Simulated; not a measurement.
The calculation used an electronic-structure code, DFT PBE, scalar-relativistic, plane waves, PAW. All cells share a 420 eV cutoff and Γ-centred k meshes spaced at most about 0.3 Å⁻¹ (about 0.25 or finer for metals, 2π included). No spin polarisation.

Temperature and zero-point effects are left out.

Two forms of Te2Pd3 were relaxed alike.

A.

Space group P-4m2 (No. 115). a = 3.983 Å, b = 3.983 Å, c = 6.627 Å, α = 90.00°, β = 90.00°, γ = 90.00°
```tsv
atom	site	symmetry	x	y	z
Te	2g	2mm.	0.5000	0.0000	0.2811
Pd	1a	-4m2	0.0000	0.0000	0.0000
Pd	2g	2mm.	0.5000	0.0000	0.6983
```

B.

Space group Cmcm (No. 63). a = 3.932 Å, b = 12.819 Å, c = 8.009 Å, α = 90.00°, β = 90.00°, γ = 90.00°
```
atom  site  symmetry       x       y       z
  Te    4a     2/m..  0.0000  0.0000  0.0000
  Te    4c       m2m  0.0000  0.2575  0.7500
  Pd    4c       m2m  0.0000  0.4661  0.7500
  Pd    8f       m..  0.0000  0.3372  0.0667
```

Question: Which form is favoured at zero pressure, and by what margin per atom?

Answer: B is lower, by 58 meV/atom. A has space group P-4m2 (No. 115), 21.0 Å³/atom and no gap on its mesh; B has space group Cmcm (No. 63), 20.2 Å³/atom and no gap. Counting Te atoms around Pd (those within 1.25 times the shortest such distance or 1.15 times the sum of covalent radii, 1.27 where that leaves under three; a slash parts the counts of unlike sites), A has Pd 4/5 and B has Pd 5. The denser one is the lower, and pressure would at first widen the difference. In A, around Te lie 7 Pd at 2.73–2.82 Å; around Pd on a site of symmetry -4m2 lie 4 Te at 2.73 Å and 4 Pd at 2.82 Å; Pd on a site of symmetry 2mm is surrounded by 5 Te at 2.77–2.82 Å and 2 Pd at 2.82 Å. In B, Te on a site of symmetry 2/m is surrounded by 8 Pd at 2.84–2.92 Å; Te on a site of symmetry m2m has 7 Pd at 2.67–2.74 Å; Pd on a site of symmetry m2m is surrounded by 1 Te at 2.67 Å, 4 Te at 2.84 Å and 4 Pd at 2.92–3.03 Å; 1 more site not described. Origin: A, invented; B, reached from a Materials Project cell. Shaken at random and relaxed again, A came back. Checks on A: no imaginary mode at Γ (other wave vectors untested).

Spin–orbit coupling, which can matter for Te, is left out.
